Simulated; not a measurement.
# Al3Ni2(001) (P-3m1 bulk, slab 13 Å thick): simulated STM, part 2 of 2

Aim: relax Al3Ni2(001) (P-3m1 bulk, slab 13 Å thick), then simulate its STM images at several biases.

DFT PBE, scalar-relativistic, plane waves, PAW.

## (3) Densities by energy window

The windows are in eV from the zero of bias; a denser mesh resolves them.

Contents of input.yaml:

```yaml
crystal:
  lattice:
    - [3.99419573, 0.0, 0.0]
    - [-1.99709786, 3.45907497, 0.0]
    - [0.0, 0.0, 30.1970407566]
  atoms:
    - { symbol: Al, position: [0.3333333329, 0.6666666667, 0.2814845358] }
    - { symbol: Ni, position: [0.6666666663, 0.3333333329, 0.3146752309] }
    - { symbol: Al, position: [0.0, 0.0, 0.3383662194] }
    - { symbol: Ni, position: [0.3333333329, 0.6666666667, 0.3620571975] }
    - { symbol: Al, position: [0.6666666663, 0.3333333329, 0.3952478926] }
    - { symbol: Al, position: [0.3333333329, 0.6666666667, 0.4431183268] }
    - { symbol: Ni, position: [0.6666666663, 0.3333333329, 0.4763090115] }
    - { symbol: Al, position: [0.0, 0.0, 0.5006829635] }
    - { symbol: Ni, position: [0.3333333329, 0.6666666667, 0.5246783388] }
    - { symbol: Al, position: [0.6666666663, 0.3333333329, 0.558563081] }
    - { symbol: Al, position: [0.3333333329, 0.6666666667, 0.6076405935] }
    - { symbol: Ni, position: [0.6666666663, 0.3333333329, 0.6392611167] }
    - { symbol: Al, position: [0.0, 0.0, 0.6660961917] }
    - { symbol: Ni, position: [0.3333333329, 0.6666666667, 0.6900925467] }
    - { symbol: Al, position: [0.6666666663, 0.3333333329, 0.7206129457] }
basis:
  ecutwfc: 420.0
  fft_grid_basis: typed
kpoints:
  mp_grid: { grid: [15, 15, 1] }
hamiltonian:
  xc: pbe
scf:
  occupations: { method: gaussian, width: 0.1 }
output:
  forces: true
  eigenvalues: true
  band_densities:
    - { e_range: [-2.0, -1.0] }
    - { e_range: [-1.0, -0.5] }
    - { e_range: [-0.5, -0.25] }
    - { e_range: [-0.25, 0.0] }
    - { e_range: [0.0, 0.25] }
    - { e_range: [0.25, 0.5] }
    - { e_range: [0.5, 1.0] }
    - { e_range: [1.0, 1.5] }
  band_residual_tolerance: 1.0e-05
  write_potential: true
  elf: true
  write_density: true
  volumetric_format: npy
efield:
  axis: 3
  dipole_correction: true
  ramp_width: 0.04
checkpoint:
  read: start.run
  write: ck
  compress: false
  write_wavefunctions: false
  write_every: 100000
```

Command:

```console
dft run input.yaml --threads 2 --pin off --max-ram 4423MiB --backend cpu --events-out ev --progress --plain --runs-dir out
```

What it wrote:

```text
Warning: checkpoint.read: spin treatment differs: saved collinear, current unpolarized; the saved charge density seeds this run and the saved magnetisation is not carried: this deck is unpolarised; the saved density holds an absolute magnetisation of 6.3e-5 μB; saved orbitals and DFT+U occupations are not carried; the saved PAW projector densities are carried summed over spin
Warning: RAYON_NUM_THREADS=2 ignored (pool sized by the plan → 2); use --threads N
Engine: dft, x86_64-unknown-linux-gnu
Pseudopotentials: kind: paw
Pseudopotential: Al, paw, valence charge 3, recommended cutoff 420 eV (normal), Al.paw
Pseudopotential: Ni, paw, valence charge 18, recommended cutoff 420 eV (normal), Ni.paw
Functional definition: PBE
  parameter kappa = 0.804
  parameter beta = 0.06672455060314922
  exchange = pbe_x(kappa = kappa, mu = beta*pi^2/3)
  correlation = pbe_c(beta = beta)
Crystal: 15 atoms, lattice volume = 417.209 Å³
Basis set: ecut = 420 eV, 8237 PW (Γ), exchange–correlation on 54×54×432 points (8 copies of the dense FFT grid, shifted against one another)
Bands: 83, of which v1, the nominal top of the filled ones, is band 68 counted from 1 (67 counted from 0)
Symmetry: 6 space group operations
Space group: P3m1 (ITA 156), of the structure as read, at distance tolerance 7.5e-5 Å
k-points: 27 of 225 (time reversal used)
Non-local potential: Al, projectors of the file, l = 0: 2, l = 1: 2, l = 2: 1
Non-local potential: Ni, projectors of the file, l = 0: 3, l = 1: 2, l = 2: 3, l = 3: 1
PAW form: soft (Blöchl's): semilocal exchange-correlation on the pseudo side does not see the compensation charge
PAW one-centre angular grid: Al, 110 points (default); XC on 64 Gauss nodes
PAW one-centre angular grid: Ni, 590 points (default); XC on 64 Gauss nodes
Initial density: read from a saved state, or passed on in memory by an earlier SCF of this step, an earlier step, the calling program or the single point that the run made first
Initial wavefunctions: pseudopotential atomic-orbital guess
Functional: x = pbe(κ = 0.804, μ = 0.2195149727645171), c = pbe(β = 0.06672455060314922)
iter 1 solved again at ethr=1.82e-5 eV; its pass at ethr=3.10e-3 eV (dr2=2.45e-2 eV) is discarded
SCF iter   1: F=—  HF=-39882.074652 eV  |F-HF|=—  |Δ(HF+E_count)|=         —  Δρ=8.89e-4  dr2=2.09e-2  ethr=1.82e-5  p=-0.002 e·Å  D=-8.70e-4 V/Å  ΔV_dip=0.03 eV  dr2_dipole=5.03e-4  V_vac-E_F(+/−)=4.28/4.26 eV  ⟨swp⟩=3.7  Hψ=16354  notcnv=0
efield: sawtooth ramp at fractional position 0.9800 (handed on by an earlier solve), width 0.0400; the density the first Hamiltonian is built on has a dipole p = -0.002 e·Å; the dipole correction subtracts the counter field D = -8.70e-4 V/Å, which shifts the + side's vacuum level by +0.03 eV against the − side's; the planar-averaged density in the ramp window peaks in size at 7.4e-6 e/Å³
preconditioner: auto → LDOS  [metal: Δε(μ)=0.057 eV  Ē_g=6.023 eV  σ=0.100 eV  W_gap=0.31  n_scr=98 (ndim 8)  ℏωp=17.0 eV  f_vac=0.458  D(μ)=3.35/eV (n_scr^D=10)  β→1.0]
SCF iter   2: F=—  HF=-39882.073688 eV  |F-HF|=—  |Δ(HF+E_count)|=   9.63e-4  Δρ=4.97e-4  dr2=3.83e-3  ethr=1.54e-5  p=-0.002 e·Å  D=-6.84e-4 V/Å  ΔV_dip=0.02 eV  dr2_dipole=1.32e-6  V_vac-E_F(+/−)=4.27/4.25 eV  ⟨swp⟩=1.7  Hψ=2369  notcnv=0
SCF iter   3: F=—  HF=-39882.073577 eV  |F-HF|=—  |Δ(HF+E_count)|=   1.11e-4  Δρ=5.46e-4  dr2=8.19e-4  ethr=2.84e-6  p=-0.002 e·Å  D=-6.66e-4 V/Å  ΔV_dip=0.02 eV  dr2_dipole=4.15e-7  V_vac-E_F(+/−)=4.27/4.25 eV  ⟨swp⟩=2.0  Hψ=3153  notcnv=0
SCF iter   4: F=—  HF=-39882.073478 eV  |F-HF|=—  |Δ(HF+E_count)|=   1.00e-4  Δρ=1.17e-4  dr2=3.93e-5  ethr=6.06e-7  p=-0.002 e·Å  D=-6.73e-4 V/Å  ΔV_dip=0.02 eV  dr2_dipole=1.46e-6  V_vac-E_F(+/−)=4.27/4.25 eV  ⟨swp⟩=2.0  Hψ=3038  notcnv=0
SCF iter   5: F=—  HF=-39882.073188 eV  |F-HF|=—  |Δ(HF+E_count)|=   2.90e-4  Δρ=2.89e-5  dr2=2.26e-6  ethr=2.91e-8  p=-0.002 e·Å  D=-6.66e-4 V/Å  ΔV_dip=0.02 eV  dr2_dipole=1.40e-7  V_vac-E_F(+/−)=4.27/4.25 eV  ⟨swp⟩=2.4  Hψ=3407  notcnv=0
SCF iter   6: F=—  HF=-39882.073190 eV  |F-HF|=—  |Δ(HF+E_count)|=   2.03e-6  Δρ=1.18e-5  dr2=3.56e-7  ethr=1.67e-9  p=-0.002 e·Å  D=-6.62e-4 V/Å  ΔV_dip=0.02 eV  dr2_dipole=2.70e-8  V_vac-E_F(+/−)=4.27/4.25 eV  ⟨swp⟩=2.0  Hψ=3213  notcnv=0
SCF iter   7: F=-39882.073191 eV  HF=-39882.073191 eV  |F-HF|=3.29e-7  |Δ(HF+E_count)|=   1.47e-6  Δρ=2.82e-6  dr2=1.78e-8  ethr=7.41e-11  p=-0.002 e·Å  D=-6.59e-4 V/Å  ΔV_dip=0.02 eV  dr2_dipole=8.44e-10  V_vac-E_F(+/−)=4.27/4.25 eV  ⟨swp⟩=27.9  Hψ=21963  notcnv=0
SCF 1 converged in 7 iterations: F = -39882.073191 eV  dr2 = 1.78e-8
WARN: The input density's exchange-correlation potential varies sharply where the density is thin. Do not read a vacuum level from v_tot or v_xc, or from such a field of the output density. On a cell that repeats whose density bears no net charge and no dipole along the vacuum's axis use v_es (v_loc + v_h of the components); under efield.dipole_correction with no amplitude use v_es + v_field, which holds any external_charges[].barrier, or the levels of the report's work_function block, which leave it out; under a non-zero efield.amplitude the vacuum is tilted and has no level; on a cell that repeats and bears such a dipole with no correction it is tilted too, and efield.dipole_correction with no amplitude gives each side of its ramp a level where efield: is served; in a cell that repeats whose density bears a net charge (total_charge, or a fill off its count) it is curved and has none; of a slab under crystal.periodic whose density bears no net charge use v_es, which has a level on each side, short of where the two are joined; of another it falls or rises all the way out and has none; of a slab beside external_charges read slab_vacuum_level instead, which it has where they leave it neutral. The grid or the basis barely resolves most such structure, and the values can differ between equally converged runs; as a rule a tighter scf.convergence.dr2_threshold does not remove it. Where the density itself ripples (under the LDA too) a higher basis.ecutwfc lessens it. The files hold the spikes' plane waves up to the density's cutoff. Files: v_tot and the like, and their columns of v_z.tsv (output.write_potential); v_xc and the like, and their columns of v_comp_z.tsv (output.write_potential_components); where files of the output density stand in their place, no point of their own thin density is over the threshold below, and this is of outcome.potential() and, of a run that writes arrays (npy), the arrays of these names. Measured: with its Gaussian average of σ = 0.25 Å subtracted twice, the exchange-correlation potential is over 0.1 eV at 2438 of the grid points where the equally averaged density (valence and model cores) is under 1e-3 e/Å³, and 0.207 eV at the most among them, at an averaged density of 4.9e-7 e/Å³. See output.write_potential in the manual, Limitations
SCF converged after 7 iterations
Free energy (F): -39882.073191 eV
Harris-Foulkes:  -39882.073191 eV  (|F-HF|=3.29e-7)
Internal energy: -39882.056447 eV  (E = F + TS)
E sigma→0 (E₀):  -39882.064819 eV
Entropy (-TS):   -0.016744 eV (-1.116 meV/atom)
Fermi energy:    3.365283 eV
Dipole field:    D = -0.000632 V/Å  (p = -0.001458 e·Å, saw-weighted, corrected)
Work function:   Φ+ = 4.2680 eV   Φ− = 4.2489 eV
Levels:          The Fermi level and band energies are counted from a zero that moves with the ramp; work functions are not
--- Per-component energies (eV) ---
  E_band       = -3345.169965
  E_kinetic    = 1923.034232
  E_local      = -195998.654237  (includes V_loc(G=0)·N_el)
  E_nonlocal   = 3901.262295
  E_hartree    = 95475.260956
  E_xc         = -872.900031
  E_vxc        = -925.228436  (∫ρ·V_xc dr)
  E_paw        = -13990.353387  (= ΣΔE_a)
  E_vpaw       = -3196.092020  (= ΣTr[D̂ρ^β])
  E_aug_tail   = 0.003129  (compensation charges beyond the density's cutoff)
  E_efield     = 0.000000  (sawtooth field / dipole correction)
  E_vefield    = 0.003109  (∫n·V_field dr)
  E_ewald      = 69680.290595
  E_smearing   = -0.016744  (= −TS)
  E_closure    = -0.000000  (closes the sum)
  Σ components = -39882.073191   (vs F -39882.073191, Δ=0.00e0)
--- Forces (eV/Å), atoms counted from 1 ---
  atom   1  Al    -0.00000000    -0.00000000     0.20168378
  atom   2  Ni    -0.00000000    -0.00000000    -0.52833755
  atom   3  Al     0.00000000     0.00000000    -0.19946250
  atom   4  Ni    -0.00000000    -0.00000000     0.35909210
  atom   5  Al    -0.00000000    -0.00000000    -0.06750721
  atom   6  Al     0.00000000     0.00000000     0.04482314
  atom   7  Ni     0.00000000     0.00000000     0.26426237
  atom   8  Al    -0.00000000    -0.00000000     0.01337467
  atom   9  Ni    -0.00000000    -0.00000000    -0.01937150
  atom  10  Al    -0.00000000    -0.00000000    -0.06279343
  atom  11  Al     0.00000000     0.00000000    -0.02814328
  atom  12  Ni     0.00000000     0.00000000     0.02513495
  atom  13  Al    -0.00000000    -0.00000000     0.02716077
  atom  14  Ni     0.00000000     0.00000000    -0.02001913
  atom  15  Al     0.00000000     0.00000000    -0.00991424
  max |Σ_I F_I| component: 1.71e-5 eV/Å
--- Band table (eV; the first three rows and the last of 27) ---
  k-point 0: bands = ["-99.9927", "-99.9760", "-99.9760", "-99.9546", "-99.8934", "-99.8806", "-60.4111", "-60.3931", "-60.3931", "-60.3926", "-60.3850", "-60.3782", "-60.3748", "-60.3748", "-60.3698", "-60.3698", "-60.3504", "-60.3504", "-60.3200", "-60.3200", "-60.2988", "-60.2988", "-60.2489", "-60.2419", "-6.9930", "-6.5982", "-6.1233", "-4.5571", "-3.4510", "-2.2876", "-0.9327", "-0.3395", "-0.2073", "-0.2073", "-0.1603", "-0.1603", "-0.1080", "-0.1080", "0.3725", "0.3725", "0.4246", "0.4246", "0.4710", "0.4710", "0.6809", "0.7480", "1.3268", "1.3268", "1.4595", "1.4595", "1.4610", "1.5482", "1.6110", "1.6110", "1.7455", "1.7455", "1.8581", "1.8581", "1.8685", "1.8685", "2.1229", "2.8877", "4.3420", "4.9035", "4.9035", "5.3739", "5.3739", "5.9406", "6.1711", "6.1711", "6.6512", "6.6512", "6.7761", "6.8348", "6.8348", "6.9242", "6.9242", "7.6349", "7.7138", "7.8234", "7.8234", "7.8931", "7.9289"]
  k-point 1: bands = ["-99.9926", "-99.9760", "-99.9760", "-99.9546", "-99.8934", "-99.8806", "-60.4112", "-60.3935", "-60.3932", "-60.3926", "-60.3846", "-60.3783", "-60.3749", "-60.3749", "-60.3698", "-60.3697", "-60.3504", "-60.3504", "-60.3200", "-60.3200", "-60.2988", "-60.2988", "-60.2489", "-60.2419", "-6.9370", "-6.5424", "-6.0673", "-4.5067", "-3.4033", "-2.2461", "-0.9241", "-0.3657", "-0.2490", "-0.1874", "-0.1760", "-0.1382", "-0.1315", "-0.0869", "0.3518", "0.3816", "0.3896", "0.4272", "0.4358", "0.4831", "0.7217", "0.7910", "1.2943", "1.3161", "1.3972", "1.4494", "1.4934", "1.5591", "1.6049", "1.6078", "1.7136", "1.7365", "1.8135", "1.8412", "1.8507", "1.8643", "2.1568", "2.9038", "4.3204", "4.4523", "4.6483", "4.8992", "5.1021", "5.5220", "5.7675", "5.9399", "6.3209", "6.5760", "6.6907", "6.8374", "6.8850", "7.0447", "7.2784", "7.3529", "7.6360", "7.7768", "7.8778", "8.0123", "8.1609"]
  k-point 2: bands = ["-99.9926", "-99.9760", "-99.9760", "-99.9546", "-99.8934", "-99.8807", "-60.4113", "-60.3945", "-60.3934", "-60.3927", "-60.3835", "-60.3784", "-60.3750", "-60.3749", "-60.3699", "-60.3695", "-60.3505", "-60.3503", "-60.3201", "-60.3199", "-60.2988", "-60.2987", "-60.2488", "-60.2418", "-6.7698", "-6.3756", "-5.8997", "-4.3562", "-3.2618", "-2.1250", "-0.9177", "-0.4783", "-0.3756", "-0.2317", "-0.1647", "-0.1283", "-0.0730", "-0.0246", "0.2822", "0.3078", "0.3212", "0.4081", "0.4679", "0.5186", "0.8065", "0.8749", "1.2068", "1.2881", "1.2978", "1.4209", "1.4992", "1.5750", "1.5868", "1.6001", "1.6499", "1.7084", "1.7277", "1.7742", "1.8290", "1.8523", "2.2107", "2.9176", "3.6617", "3.8464", "4.1423", "4.4477", "4.4944", "4.5777", "5.1367", "5.4397", "5.8656", "6.2884", "6.4047", "6.5874", "6.8318", "6.9818", "7.2437", "7.3831", "7.5807", "7.8329", "7.8454", "8.1011", "8.1828"]
  k-point 26: bands = ["-99.9923", "-99.9763", "-99.9760", "-99.9545", "-99.8935", "-99.8807", "-60.4123", "-60.3988", "-60.3958", "-60.3936", "-60.3794", "-60.3766", "-60.3760", "-60.3747", "-60.3717", "-60.3676", "-60.3520", "-60.3493", "-60.3208", "-60.3189", "-60.2990", "-60.2981", "-60.2481", "-60.2413", "-3.2419", "-3.2336", "-2.8641", "-2.8444", "-2.8233", "-2.6510", "-2.4737", "-2.3184", "-2.2965", "-1.2221", "-1.2208", "-0.7051", "-0.4544", "-0.4312", "-0.1707", "-0.0033", "0.0447", "0.6381", "0.7210", "0.8045", "0.8192", "0.8396", "0.8699", "0.9505", "0.9642", "1.2003", "1.4306", "1.4851", "1.4858", "1.4948", "1.5350", "1.5493", "1.5693", "1.5823", "1.6147", "1.6232", "1.6264", "1.6372", "1.6962", "2.0490", "2.0554", "2.2130", "2.2475", "3.0752", "3.0859", "3.3894", "3.7435", "4.2072", "4.2531", "4.2872", "6.3978", "6.6344", "6.6750", "7.4032", "8.2597", "8.2832", "8.5244", "9.1121", "9.7184"]
--- Band densities, each state counted as filled ---
  window                                       electrons  max residual (eV)  cut levels
  e_range: [-2, -1]                            25.911111             3.2e-9           0
  e_range: [-1, -0.5]                           4.480000             3.5e-9           0
  e_range: [-0.5, -0.25]                        1.857778             3.3e-9           0
  e_range: [-0.25, 0]                           1.173333             4.3e-9           0
  e_range: [0, 0.25]                            0.924444             3.6e-6           0
  e_range: [0.25, 0.5]                          0.657778             2.8e-6           0
  e_range: [0.5, 1]                             3.635556             3.4e-6           0
  e_range: [1, 1.5]                             2.133333             3.2e-6           0
```

Wall time 25 s (2 threads of AMD EPYC 9R45 (Zen 5), shared host); peak memory 1.1 GiB.

This gives work function 4.27 eV (top face), 4.25 eV (bottom face).

band_densities.tsv:

```
# window	n_electrons	max_residual_ev	n_cut_levels
# fermi_ev = 3.365283
# range_zeros_ev = 3.365283
# range_zeros_ev: from where a range's energies are measured, in spin up and in spin down where the run solves two channels
e_range_-2_-1	25.911111	3.213e-9	0
e_range_-1_-0.5	4.480000	3.528e-9	0
e_range_-0.5_-0.25	1.857778	3.300e-9	0
e_range_-0.25_0	1.173333	4.259e-9	0
e_range_0_0.25	0.924444	3.610e-6	0
e_range_0.25_0.5	0.657778	2.798e-6	0
e_range_0.5_1	3.635556	3.387e-6	0
e_range_1_1.5	2.133333	3.233e-6	0
```

## (4) Simulated images

Tersoff–Hamann simulation (s-wave tip); biases are sample biases.

Images at several biases, each described by its contrast.

```json
{"bias": "−2.00 V", "set point (e/Å³)": "1.2 × 10⁻⁴", "corrugation": "25 pm", "brightest over": "top Al atoms"}
{"bias": "−1.00 V", "set point (e/Å³)": "8.5 × 10⁻⁵", "corrugation": "23 pm", "brightest over": "top Al atoms and Ni atoms about 0.9 Å below slab's top atoms"}
{"bias": "−0.50 V", "set point (e/Å³)": "5.5 × 10⁻⁵", "corrugation": "19 pm", "brightest over": "top Al atoms"}
{"bias": "−0.25 V", "set point (e/Å³)": "3.1 × 10⁻⁵", "corrugation": "19 pm", "brightest over": "top Al atoms"}
{"bias": "+0.25 V", "set point (e/Å³)": "3.6 × 10⁻⁶", "corrugation": "8 pm", "brightest over": "top Al atoms"}
{"bias": "+0.50 V", "set point (e/Å³)": "8.2 × 10⁻⁶", "corrugation": "16 pm", "brightest over": "top Al atoms"}
{"bias": "+1.00 V", "set point (e/Å³)": "1.8 × 10⁻⁴", "corrugation": "76 pm", "brightest over": "top Al atoms"}
{"bias": "+1.50 V", "set point (e/Å³)": "3.3 × 10⁻⁴", "corrugation": "69 pm", "brightest over": "top Al atoms"}
```

The slab has states at the Fermi level, though not all of them need reach the top face. Its work function (top face) is 4.27 eV.

Constant-current image at a set point of 3.1 × 10⁻⁵ e/Å³, bias −0.25 V (filled states), over one surface cell. Columns run along a, rows up along b; exposed atoms at Al (0.67, 0.33), Ni (0.33, 0.67), Al (0.00, 0.00).

Values in pm, 9 rows by 10 columns:
```
 0.36  2.07  5.20  8.39 10.51 10.97  9.63  6.87  3.54  0.96
 2.93  4.36  6.29  7.96  8.79  8.51  7.20  5.31  3.54  2.61
 6.73  7.03  7.37  7.64  7.70  7.52  7.20  6.87  6.64  6.59
11.40  9.61  8.13  7.55  8.13  9.61 11.40 12.81 13.33 12.81
12.42  9.61  7.78  7.78  9.61 12.42 15.05 16.60 16.60 15.05
11.40  8.17  6.86  8.17 11.40 15.05 17.77 18.76 17.77 15.05
 8.59  5.72  5.72  8.59 12.81 16.60 18.76 18.76 16.60 12.81
 2.93  2.07  4.52  8.89 13.20 16.00 16.59 14.85 11.16  6.59
 0.36  1.15  4.52  8.75 12.19 13.83 13.27 10.65  6.64  2.61
```

The brightest spots lie over the top Al atoms; the darkest points are over the Al atoms about 1.6 Å below the slab's top atoms. The corrugation is 19 pm at a mean tip height of 3.5 Å.

Constant-current image at a set point of 3.6 × 10⁻⁶ e/Å³, bias +0.25 V (empty states), over one surface cell. Columns run along a, rows up along b; exposed atoms at Al (0.67, 0.33), Ni (0.33, 0.67), Al (0.00, 0.00).

Ten even steps from ' ' (0.00 pm) to '@' (8.29 pm):
```
      ..::::--============--::::..      
    ....::::--------------::::....      
......::::::::::::::::::::::::..........
::::::::::::..........::::::::::::::::::
--::::::::............::::::::----------
====--::....    ....::--====++++++++++++
++==--::..........::--==++++**********++
++==--::........::--==++**############**
++==--::......::--==++**##%%%%%%%%%%##**
++==--::::::::--==++**##%%@@@@@@@@%%##**
++==--::::::--==++**##%%@@@@@@@@@@%%##**
==--::::::::--==++##%%@@@@@@@@@@@@%%##++
==::::::::::==++**##%%@@@@@@@@@@%%##**++
::......::--==++**##%%@@@@@@%%##**++==--
..    ..::--==++**##%%%%%%%%##**++==--::
      ..::--==++**##########**++==--::..
      ..::--==++++********++++==--::..  
      ..::--====++++++++++====--::..    
```

The brightest spots lie over the top Al atoms; the darkest points are over the Al atoms about 1.6 Å below the slab's top atoms. The corrugation is 8 pm at a mean tip height of 3.5 Å. So weak a contrast depends on the k-mesh and on the tip.

## (5) More from the same densities

Decay of the current with height.

Near 4 Å the plane average falls as exp(−2.24 z/Å), a factor of 9.4 per ångström, which gives an apparent barrier of 4.8 eV (0.952 eV Å² times the slope squared). The vacuum level lies 4.27 eV above zero bias.

Shares of each window's states by atomic plane (%), top plane first:

| window (eV) | states | 1 Al | 2 Ni | 3 Al | 4 Ni | 5 Al | 6 Al | 7 Ni | 8 Al |
| --- | --- | --- | --- | --- | --- | --- | --- | --- | --- |
| -2 to -1 | 25.91 | 4 | 13 | 4 | 12 | 2 | 3 | 11 | 3 |
| -1 to -0.5 | 4.48 | 8 | 9 | 4 | 10 | 4 | 4 | 10 | 3 |
| -0.5 to -0.25 | 1.86 | 10 | 9 | 4 | 8 | 5 | 4 | 7 | 3 |
| -0.25 to +0 | 1.17 | 8 | 9 | 4 | 6 | 5 | 5 | 10 | 4 |
| +0 to +0.25 | 0.92 | 4 | 10 | 5 | 10 | 5 | 5 | 10 | 4 |
| +0.25 to +0.5 | 0.66 | 4 | 8 | 3 | 8 | 6 | 8 | 12 | 4 |
| +0.5 to +1 | 3.64 | 15 | 10 | 4 | 6 | 4 | 4 | 5 | 2 |
| +1 to +1.5 | 2.13 | 14 | 9 | 4 | 7 | 5 | 5 | 6 | 3 |

## (6) What came out

What follows sums up all 2 parts.

```
                            quantity         value
             work function, top face       4.27 eV
         gap of the slab on its mesh  none (metal)
corrugation at −0.25 V, tip 3.5 Å up         19 pm
corrugation at +0.25 V, tip 3.5 Å up          8 pm
```

At −0.25 V the brightest spots lie over the top Al atoms; the darkest points are over the Al atoms about 1.6 Å below the slab's top atoms. At +0.25 V the brightest spots lie over the top Al atoms; the darkest points are over the Al atoms about 1.6 Å below the slab's top atoms. A real tip's own states and forces would change the contrast.
